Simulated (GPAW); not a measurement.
Runs of GPAW 26.7.0 on PtSe2 (Sudovikovite). It takes space group P-3m1 (No. 164, trigonal). The conventional cell has a = 3.724 Å, b = 3.724 Å, c = 5.062 Å, α = 90.00°, β = 90.00°, γ = 120.00°. Around Pt (site symmetry -3m) lie 6 Se at 2.49 Å. Se (site symmetry 3m) is surrounded by 3 Pt at 2.49 Å. 

```tsv
level	gap on the mesh (eV)	pressure (GPa)	relaxed volume (Å³/atom)	largest force (eV/Å)
PBEsol+D3	none	0.1	(a)	0.01
PBEsol	none	0.1	(b)	0.02
PBEsol+D3(BJ)+ATM	none	0.0	18.91	-
PBEsol+D4	none	0.0	19.11	-
PBEsol+D3(BJ)	none	0.0	18.75	-
```

Alike in all rows: task relaxation of cell and atoms; potentials or basis PAW data sets generated in the run's folder for this functional, pw; no spin polarisation; cell relaxed; k mesh 7 × 7 × 5; cutoff (eV) 600; smearing fermi-dirac 0.05 eV.

**Question.** Fill in the values left out.

**Answer.** (a) 18.76; (b) 19.83.

Caveats: the real-space grid changes only in steps as the cell moves; pairwise dispersion overbinds metals, which lowers pressure and volume (some runs).

A k mesh can miss the band edges, and the runs leave out spin-orbit coupling on Pt, Se.

A gap of «none» marks a metal or a gap under the smearing width.

Cost: 5 timed runs behind this (inputs of 3 atoms) needed 6 to 12 min of wall time each (median 6.6 min), on one thread of AMD EPYC 7R43 (Zen 3). Among them: PBEsol+D3(BJ) cell relaxation, 6 min; PBEsol+D3 cell relaxation, 6 min; PBEsol cell relaxation, 7.4 min; PBEsol+D4 cell relaxation, 12 min. Each time covers all that its run computed. The hosts were shared with other jobs.
